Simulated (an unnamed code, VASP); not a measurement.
**CdTe: VASP beside the unnamed code**

The input INCAR:

```
PREC = Accurate
ENCUT = 520
EDIFF = 1E-6
ISMEAR = 0
SIGMA = 0.02
LREAL = F
LASPH = T
NELM = 100
ALGO = Fast
ISIF = 2
LWAVE = F
LCHARG = F
GGA = PS
NBANDS = 26
```

File KPOINTS:

```
Automatic mesh
0
Gamma
  8 8 4
```

Contents of POSCAR:

```
CdTe
1.0
    2.1814381533     -3.9338982290      0.0000000000
    2.5043301533      4.1227415090      0.0000000000
    0.0000000000      0.0000000000      8.0404369545
Cd Te
2 2
Direct
    0.8632959687      0.1581478980      0.9822882136
    0.1367040313      0.8418521020      0.4822882136
    0.1919445855      0.8092694289      0.8927117864
    0.8080554145      0.1907305711      0.3927117864
```

Input for the unnamed code:

```yaml
crystal:
  lattice:
    - [2.1814381533, -3.933898229, 0.0]
    - [2.5043301533, 4.122741509, 0.0]
    - [0.0, 0.0, 8.0404369545]
  atoms:
    - { symbol: Cd, position: [0.8632959687, 0.158147898, 0.9822882136] }
    - { symbol: Cd, position: [0.1367040313, 0.841852102, 0.4822882136] }
    - { symbol: Te, position: [0.1919445855, 0.8092694289, 0.8927117864] }
    - { symbol: Te, position: [0.8080554145, 0.1907305711, 0.3927117864] }
basis:
  ecutwfc: 420
kpoints:
  mp_grid: { grid: [8, 8, 4] }
hamiltonian:
  xc: pbesol
scf:
  occupations: { method: gaussian, width: 0.02 }
output:
  forces: true
  stress: true
  eigenvalues: true
```

Alike in both runs: task single point; functional PBEsol; k mesh 8 × 8 × 4; occupations gaussian, width 0.02 eV; no spin polarisation.

```csv
,VASP,unnamed code
version,VASP 6.6.1,unnamed code
potentials or method,"VASP PAW PBE potentials, release 64 (Cd, Te)","scalar-relativistic, plane waves, PAW"
plane-wave cutoff (eV),520,420
valence electrons in the cell,36,72
```

The unnamed code gave:

| Property | Result |
| --- | --- |
| gap on the k mesh at the Fermi level (eV) | 0.58 |
| least direct gap on the mesh (eV) | 0.58 |
| pressure (GPa) | -1.8 |
| largest component of the traceless stress (GPa) | 1.86 |
| rms of the force components (eV/Å) | 0.336 |

Question: Which values does VASP return?

Answer: gap on the k mesh at the Fermi level (eV): 0.57; least direct gap on the mesh (eV): 0.57; pressure (GPa): -1.7; largest component of the traceless stress (GPa): 1.93; rms of the force components (eV/Å): 0.345.

Atom by atom the forces differ by 0.010 eV/Å (rms over components). The two sets of potentials don't hold the same shells in valence.

Caveats: the PAW data sets were made with another functional, which shifts forces and pressure a little (VASP); spin-orbit coupling is left out, which moves the levels of the heavy elements.
